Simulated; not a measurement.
Runs of the program on CuO (Tenorite). The structure is monoclinic, space group C2/c (No. 15). The conventional cell has a = 4.684 Å, b = 3.423 Å, c = 5.129 Å, α = 90.00°, β = 99.54°, γ = 90.00°. Cu (site symmetry -1) has 4 O at 1.95 to 1.96 Å as nearest neighbours. O (site symmetry 2) has 4 Cu at 1.95 to 1.96 Å as nearest neighbours.

```tsv
task	level	potentials or basis	cell	k mesh	cutoff (eV)	smearing	points for each segment of the path	mesh quality	gap on the mesh (eV)	pressure (GPa)	V0 of scaled cells (Å³/atom)	relaxed volume (Å³/atom)	B0 (GPa)	largest force (eV/Å)
relaxation of cell and atoms	BLYP	built-in PAW	relaxed	10 × 10 × 5	420	fermi-dirac 0.05 eV	-	not flagged	none	0.0	-	(c)	-	-
band structure	PBE	built-in PAW earlier set	as given	10 × 10 × 5	930	fermi-dirac 0.05 eV	14	not flagged	none	5.7	-	-	-	0.26
band structure	HSE06	built-in PAW	as given	6 × 6 × 3	420	fermi-dirac 0.05 eV	4	coarse	none	-	-	-	-	0.27
relaxation of cell and atoms	PBE+D4	built-in PAW	relaxed	10 × 10 × 5	420	fermi-dirac 0.05 eV	-	not flagged	-	0.0	-	10.90	-	-
band structure	PBEsol	built-in PAW	as given	10 × 10 × 5	420	fermi-dirac 0.05 eV	14	not flagged	none	(a)	-	-	-	0.36
equation of state	PBE	built-in PAW accurate	as given	10 × 10 × 5	1050	fermi-dirac 0.05 eV	-	not flagged	-	-	10.47	-	162	-
single point	RPBE	built-in PAW	as given	10 × 10 × 5	420	gaussian 0.1 eV	-	not flagged	none	11.3	-	-	-	(b)
equation of state	SVWN5	built-in PAW	as given	10 × 10 × 5	420	fermi-dirac 0.05 eV	-	not flagged	-	-	9.61	-	209	-
single point	PBE	built-in PAW	as given	10 × 10 × 5	420	gaussian 0.013 eV	-	not flagged	none	5.7	-	-	-	0.26
phonons	LDA	built-in PAW	as given	8 × 8 × 5	420	fermi-dirac 0.05 eV	-	not flagged	none	-	-	-	-	-
relaxation of cell and atoms	HSE06	built-in PAW	relaxed	5 × 5 × 3	420	fermi-dirac 0.05 eV	-	coarse	none	-	-	10.84	-	-
relaxation of cell and atoms	BLYP+D4	built-in PAW	relaxed	10 × 10 × 5	420	fermi-dirac 0.05 eV	-	not flagged	-	0.0	-	11.02	-	-
```

Alike in all rows: no spin polarisation.

Estimate the missing entries.

(a) -2.7; (b) 0.19; (c) 11.65.

Caveats: some runs use coarse meshes; the run has no spin polarisation; the PAW data sets come from PBE, with cores solved anew for the run's functional, which leaves a small shift of forces and pressure (some runs); semilocal functionals often make such compounds metallic where correlation or magnetic order opens a gap, which also shifts bond lengths (some runs); the plane-wave basis is chosen anew once the cell has moved, so the energies of steps on either side of that aren't comparable (some runs); the potentials were made for another functional, which shifts forces and pressure (some runs); the cell was scaled at fixed shape and fractional positions, which overstates the stiffness of a crystal with free parameters, most of all of layers and chains (some runs); the volume moved by +15 % from the deposited cell, more than functionals usually miss (some runs).

A k mesh can miss the band edges.

A gap of «none» marks a metal or a gap under the smearing width.

Not every run made on this cell is shown here.

Timing: 12 timed runs behind this took 8.2 s to 9.1 min of wall time each (median 70 s), on 2 threads of various AMD EPYC, Arm Neoverse and Intel Xeon processors. For example: PBE single point, 8.2 s; PBEsol band structure, 16 s; PBE equation of state, 40 s; PBE+D4 cell relaxation, 3.2 min; BLYP+D4 cell relaxation, 4.2 min; HSE06 cell relaxation, 9.1 min. Launch command of the longest: `dft run input.yaml --threads 2 --pin off --max-ram 5632MiB --backend cpu --events-out ev --progress --plain --runs-dir out`. The times give a sense of scale, and aren't a controlled comparison. The hosts were shared, so the times are rough. The program was a development build.
